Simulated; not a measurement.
# TaSeS (P3m1): notebook, part 2 of 2

The steps go on from the part before.

## (3) Relaxation of cell and atoms, LDA+U

The input, input.yaml:

```yaml
crystal:
  lattice:
    - [3.4333277683, 0.0, 0.0]
    - [-1.7166638842, 2.9733490669, 0.0]
    - [0.0, 0.0, 6.39995]
  atoms:
    - { symbol: Ta, position: [0.0, 0.0, 0.010597] }
    - { symbol: Se, position: [0.6666666667, 0.3333333333, 0.743908] }
    - { symbol: S, position: [0.3333333333, 0.6666666667, 0.245495] }
hamiltonian:
  xc: lda
  pseudopotentials: { kind: paw }
  hubbard: { sites: [{ species: Ta, l: d, u_eff: 3.0 }] }
kpoints:
  mp_grid: { grid: [9, 9, 4] }
scf:
  occupations: { method: fermi_dirac, width: 0.05 }
output:
  forces: true
  stress: true
  eigenvalues: true
relax:
  f_tol: 0.01
  max_steps: 40
  cell: { stress_tol: 0.05 }
```

Potentials or basis: built-in PAW.

The run is started by

```
> dft run input.yaml --threads 2 --pin off --max-ram 5632MiB --backend cpu --events-out ev --progress --plain --runs-dir out
```

What it wrote:

```text
Warning: RAYON_NUM_THREADS=2 ignored (pool sized by the plan → 2); use --threads N
Ta: projections on atomic orbitals take those of the free atom [Kr 4d10 4f14] 5s2 5p6 5d3 6s2, of charge +0.00 (hamiltonian.pseudopotentials.projection_atoms); the dataset's partial waves leave at most 6.0e-5 of an orbital's norm unspanned inside its sphere
Se: projections on atomic orbitals take those of the free atom [Ar] 3d10 4s2 4p4, of charge +0.00 (hamiltonian.pseudopotentials.projection_atoms); the dataset's partial waves leave at most 2.3e-6 of an orbital's norm unspanned inside its sphere
S: projections on atomic orbitals take those of the free atom [Ne] 3s2 3p4, of charge +0.00 (hamiltonian.pseudopotentials.projection_atoms); the dataset's partial waves leave at most 1.6e-7 of an orbital's norm unspanned inside its sphere
Engine: dft, aarch64-unknown-linux-gnu
Pseudopotentials: kind: paw
Pseudopotential: Ta, paw, valence charge 13, recommended cutoff 420 eV (normal), Ta.paw
Pseudopotential: Se, paw, valence charge 16, recommended cutoff 420 eV (normal), Se.paw
Pseudopotential: S, paw, valence charge 6, recommended cutoff 420 eV (normal), S.paw
Functional definition: SPW92
  exchange = slater_x
  correlation = pw_c
Crystal: 3 atoms, lattice volume = 65.334 Å³
Basis set: ecut = 420 eV, 1305 PW (Γ)
Bands: 22, of which v1, the nominal top of the filled ones, is band 18 counted from 1 (17 counted from 0)
Symmetry: 6 space group operations
Space group: P3m1 (ITA 156), of the structure as read, at distance tolerance 4.0e-5 Å
k-points: 43 of 324 (time reversal used)
Non-local potential: Ta, projectors of the file, l = 0: 3, l = 1: 2, l = 2: 2, l = 3: 1
Non-local potential: Se, projectors of the file, l = 0: 2, l = 1: 2, l = 2: 3, l = 3: 1
Non-local potential: S, projectors of the file, l = 0: 2, l = 1: 2, l = 2: 2
PAW form: soft (Blöchl's): semilocal exchange-correlation on the pseudo side does not see the compensation charge
PAW frozen core: Ta, regenerated for the run's functional, and the local potential with it (the file was generated under x = pbe(κ = 0.804, μ = 0.2195149727645171), c = pbe(β = 0.06672455060314922))
PAW frozen core: Se, regenerated for the run's functional, and the local potential with it (the file was generated under x = pbe(κ = 0.804, μ = 0.2195149727645171), c = pbe(β = 0.06672455060314922))
PAW frozen core: S, regenerated for the run's functional, and the local potential with it (the file was generated under x = pbe(κ = 0.804, μ = 0.2195149727645171), c = pbe(β = 0.06672455060314922))
PAW one-centre angular grid: Ta, 590 points (default); XC on 64 Gauss nodes
PAW one-centre angular grid: Se, 590 points (default); XC on 64 Gauss nodes
PAW one-centre angular grid: S, 110 points (default); XC on 64 Gauss nodes
Initial density: superposition of atomic densities (chi_scale 0.1, normalization cell, long waves of neutral atoms under a Hubbard term (reshape's long-wave potential 0.12 eV rms, cloud 2.90 Å wide))
Initial wavefunctions: pseudopotential atomic-orbital guess
Functional: x = slater, c = lda
SCF iter   1: F=—  HF=-15936.689088 eV  |F-HF|=—  |Δ(HF+E_count)|=         —  Δρ=6.69e-2  dr2=1.33e1  ethr=3.10e-3  ⟨swp⟩=6.1  Hψ=4639  notcnv=0
preconditioner: auto → LDOS  [metal: Δε(μ)=0.082 eV  Ē_g=7.963 eV  σ=0.050 eV  W_gap=0.38  n_scr=22 (ndim 8)  ℏωp=18.9 eV  f_vac=0.020  D(μ)=2.39/eV (n_scr^D=22)  β→1.0]
SCF iter   2: F=—  HF=-15934.775256 eV  |F-HF|=—  |Δ(HF+E_count)|=    1.91e0  Δρ=2.53e-2  dr2=8.13e-1  ethr=3.10e-3  ⟨swp⟩=3.0  Hψ=2360  notcnv=0
SCF iter   3: F=—  HF=-15934.689356 eV  |F-HF|=—  |Δ(HF+E_count)|=   8.59e-2  Δρ=1.14e-2  dr2=8.64e-2  ethr=2.32e-3  ⟨swp⟩=2.2  Hψ=1906  notcnv=0
SCF iter   4: F=—  HF=-15934.641239 eV  |F-HF|=—  |Δ(HF+E_count)|=   4.81e-2  Δρ=5.11e-3  dr2=2.51e-2  ethr=2.47e-4  ⟨swp⟩=2.5  Hψ=2056  notcnv=0
SCF iter   5: F=—  HF=-15934.626476 eV  |F-HF|=—  |Δ(HF+E_count)|=   1.48e-2  Δρ=2.11e-3  dr2=3.32e-3  ethr=7.16e-5  ⟨swp⟩=2.0  Hψ=1910  notcnv=0  defer=1
SCF iter   6: F=—  HF=-15934.624618 eV  |F-HF|=—  |Δ(HF+E_count)|=   1.86e-3  Δρ=9.58e-4  dr2=5.28e-4  ethr=9.48e-6  ⟨swp⟩=2.0  Hψ=1653  notcnv=0  defer=1
SCF iter   7: F=—  HF=-15934.624419 eV  |F-HF|=—  |Δ(HF+E_count)|=   1.99e-4  Δρ=3.59e-4  dr2=7.86e-5  ethr=1.51e-6  ⟨swp⟩=2.1  Hψ=1600  notcnv=0  defer=1
SCF iter   8: F=—  HF=-15934.624402 eV  |F-HF|=—  |Δ(HF+E_count)|=   1.73e-5  Δρ=1.11e-4  dr2=9.02e-6  ethr=2.25e-7  ⟨swp⟩=2.3  Hψ=1351  notcnv=0  defer=1
[... 74 lines left out ...]
SCF iter   3: F=—  HF=-15934.712144 eV  |F-HF|=—  |Δ(HF+E_count)|=   1.19e-7  Δρ=1.74e-5  dr2=3.42e-8  ethr=7.83e-10  ⟨swp⟩=1.4  Hψ=1032  notcnv=0
SCF iter   4: F=—  HF=-15934.712144 eV  |F-HF|=—  |Δ(HF+E_count)|=   5.38e-9  Δρ=2.23e-6  dr2=1.51e-9  ethr=9.77e-11  ⟨swp⟩=2.6  Hψ=1418  notcnv=0
SCF iter   5: F=—  HF=-15934.712144 eV  |F-HF|=—  |Δ(HF+E_count)|=  6.35e-10  Δρ=4.24e-7  dr2=1.08e-10  ethr=4.33e-12  ⟨swp⟩=2.4  Hψ=1708  notcnv=0
SCF iter   6: F=-15934.712144 eV  HF=-15934.712144 eV  |F-HF|=1.82e-12  |Δ(HF+E_count)|=  1.64e-11  Δρ=1.07e-7  dr2=1.34e-11  ethr=1.00e-12  ⟨swp⟩=6.0  Hψ=4338  notcnv=0
SCF 7 converged in 6 iterations: F = -15934.712144 eV  dr2 = 1.34e-11
relax step   7: F+E_penalty+E_count = -15934.71214415 eV  Δ(F+E_penalty+E_count) = +9.709e-4 eV  max|allowed force component| = 2.223e-3 eV/Å  Δτ_max = 0.0000 Å  P = -0.019 GPa  Ω = 58.386 Å³  stress off target by 3.45e-2 GPa  SCF on the basis re-selected at this cell (its energy is not comparable with the rows above)  (6 SCF iters)
basis re-selected at this cell: Δ(F+E_penalty+E_count) = +9.709e-4 eV, ΔP = -0.010 GPa vs the last step (what re-selecting the basis moved, of the pressure what is left beyond the Pulay correction that the steps carried, after the strain that the cell walked since its last selection, with what the two solves' SCF thresholds leave and, on support functions, any second-order correction that the steps lacked; it is no measure of the basis error at this ecutwfc). The dense FFT grid was sized anew with the basis: this SCF ran on 24×24×40 points, the steps before it on 24×24×45, so part of this shift can come from that change (see relax.cell in the input reference). This SCF's stress stands 3.45e-2 GPa from its target on what of the cell is left free (relax.cell.stress_tol is 5.00e-2 GPa) and its largest allowed force component is 2.22e-3 eV/Å (relax.f_tol is 1.00e-2 eV/Å): within both
SCF converged after 6 iterations
Free energy (F): -15934.712144 eV
Harris-Foulkes:  -15934.712144 eV  (|F-HF|=1.82e-12)
Internal energy: -15934.699083 eV  (E = F + TS)
E sigma→0 (E₀):  -15934.705614 eV
Entropy (-TS):   -0.013061 eV (-4.354 meV/atom)
Fermi energy:    11.952414 eV
--- Per-component energies (eV) ---
  E_band       = -514.535376
  E_kinetic    = 594.861673
  E_local      = -3603.970176  (includes V_loc(G=0)·N_el)
  E_nonlocal   = -539.806403
  E_hartree    = 1667.688019
  E_xc         = -418.329835
  E_vxc        = -392.410829  (∫ρ·V_xc dr)
  E_hubbard    = 3.559642  (on-site DFT+U / exact-exchange correction)
  E_vhub       = 1.264486  (the Hubbard potential's part of the band-sum identity)
  E_paw        = -10544.467775  (= ΣΔE_a)
  E_vpaw       = 90.150372  (= ΣTr[D̂ρ^β])
  E_aug_tail   = -0.000472  (compensation charges beyond the density's cutoff)
  E_ewald      = -3096.863219
  E_core_change = 2.629463  (= ΣΔE_core)
  E_smearing   = -0.013061  (= −TS)
  E_closure    = -0.000000  (closes the sum)
  Σ components = -15934.712144   (vs F -15934.712144, Δ=0.00e0)
--- Forces (eV/Å), atoms counted from 1 ---
  atom   1  Ta    -0.00000000    -0.00000000    -0.00081029
  atom   2  Se     0.00000000     0.00000000     0.00222071
  atom   3  S      0.00000000     0.00000000    -0.00141621
  max |Σ_I F_I| component: 5.79e-6 eV/Å
--- Stress (GPa, compression-positive) ---
       -0.011158       0.000000       0.000000
        0.000000      -0.011158       0.000000
        0.000000       0.000000      -0.034544
  P = ⅓ Tr σ = -0.0190 GPa (-0.190 kbar)
--- Band table (eV; the first three rows and the last of 43) ---
  k-point 0: bands = ["-57.0471", "-36.0491", "-36.0491", "-36.0403", "-36.0403", "-36.0387", "-23.4976", "-23.4934", "-23.4934", "-3.2721", "-1.3107", "4.7685", "8.3383", "8.3383", "10.8668", "11.7791", "11.7791", "11.8571", "12.1872", "12.1872", "15.6828", "15.6828"]
  k-point 1: bands = ["-57.0469", "-36.0491", "-36.0491", "-36.0403", "-36.0403", "-36.0387", "-23.4977", "-23.4934", "-23.4934", "-3.1037", "-1.6306", "5.3958", "8.3626", "8.3626", "9.3886", "11.6544", "11.6544", "12.1680", "12.1680", "12.6410", "15.9635", "15.9635"]
  k-point 2: bands = ["-57.0467", "-36.0491", "-36.0491", "-36.0403", "-36.0403", "-36.0386", "-23.4978", "-23.4934", "-23.4934", "-2.8369", "-2.0347", "6.4137", "7.9881", "8.3878", "8.3878", "11.5375", "11.5375", "12.1494", "12.1494", "12.9404", "16.2597", "16.2597"]
  k-point 42: bands = ["-57.0344", "-36.0489", "-36.0487", "-36.0396", "-36.0394", "-36.0369", "-23.6819", "-23.6784", "-23.4351", "-1.0072", "-0.9557", "6.4654", "6.5748", "6.6335", "7.8818", "8.5067", "8.5174", "13.0600", "13.1214", "13.4344", "16.8550", "17.1599"]
Occupation matrices written to <dir>
--- Relaxed structure (6 steps of the walk, 6 accepted, 1 SCFs on fresh bases) ---
  F+E_penalty+E_count = -15934.71214415 eV   max|allowed force component| = 2.223e-3 eV/Å   (the final SCF, on the basis selected at the relaxed cell)
  cell:  # Å, volume = 58.3862 Å³
    - [3.369367682059951, 2.8329852255466637e-11, 3.0646198414812746e-33]
    - [-1.6846838410545095, 2.917958007340042, 9.842141374532704e-33]
    - [5.712654042169063e-33, 2.4482803037867413e-32, 5.938578686463581]
  atoms:
    - { symbol: Ta, position: [7.579556025489289e-34, -1.2954617175337947e-34, 0.010605893147210837] }
    - { symbol: Se, position: [0.6666666666666667, 0.3333333333333333, 0.7270045783220235] }
    - { symbol: S, position: [0.3333333333333333, 0.6666666666666666, 0.2623895285307656] }
```

Run time: 30 s. Hardware: 2 threads of Arm Neoverse V2, shared host; peak memory 0.44 GiB.

What came out:

```
Free energy                            : -15934.7121 eV
Relaxed volume                         : 19.46 Å³/atom
Relaxed cell                           : a = 3.369 Å, b = 3.369 Å, c = 5.939 Å, α = 90.00°, β = 90.00°, γ = 120.00°
Space group after relaxing (to 0.05 Å) : P3m1 (No. 156)
Energy gained by relaxing              : 29.2 meV/atom
Ionic steps                            : 7
Pressure after relaxing                : 0.0 GPa
Band gap on the k mesh                 : none (metal or under the smearing width)
```

Forces in eV/Å, atoms in the order of the input:
```
Ta   0.000  0.000 -0.001
Se   0.000  0.000  0.002
S    0.000  0.000 -0.001
```

The path:
```
step  energy change (eV)  largest force (eV/Å)  volume (Å³)
   1              0.0000                0.5793        65.33
   2             -0.0286                0.9431        57.66
   3             -0.0860                0.0146        59.17
   4             -0.0885                0.0064        58.03
   5             -0.0887                0.0167        58.49
   6             -0.0887                0.0024        58.39
   7             -0.0877                0.0022        58.39
```

Final structure:
```xyz
3
Lattice="3.3694 0.0000 0.0000 -1.6847 2.9180 0.0000 0.0000 0.0000 5.9386" Properties=species:S:1:pos:R:3 pbc="T T T"
Ta    0.0000    0.0000    0.0630
Se    1.6847    0.9727    4.3174
S     0.0000    1.9453    1.5582
```

Levels at points of the mesh, in eV from the Fermi level:
```csv
k point,band 15,band 16,band 17,band 18,band 19,band 20,band 21,band 22
"(0.00, 0.00, 0.00)",-1.09,-0.17,-0.17,-0.10,0.23,0.23,3.73,3.73
"(0.00, 0.00, -0.50)",-3.56,-0.41,-0.41,0.20,0.20,0.99,4.31,4.31
```

Eigenvalues of the final occupation matrices:
| site | spin | trace | eigenvalues |
| --- | --- | --- | --- |
| site 1 | 1 | 1.95 | 0.36 0.36 0.39 0.42 0.42 |

Caveat: the plane-wave basis is chosen anew once the cell has moved, so the energies of steps on either side of that aren't comparable; U without spin polarisation on a metal has little footing; the PAW data sets come from PBE, with cores solved anew for the run's functional, which leaves a small shift of forces and pressure. The run has no spin-orbit coupling, so splittings on Ta are missing.
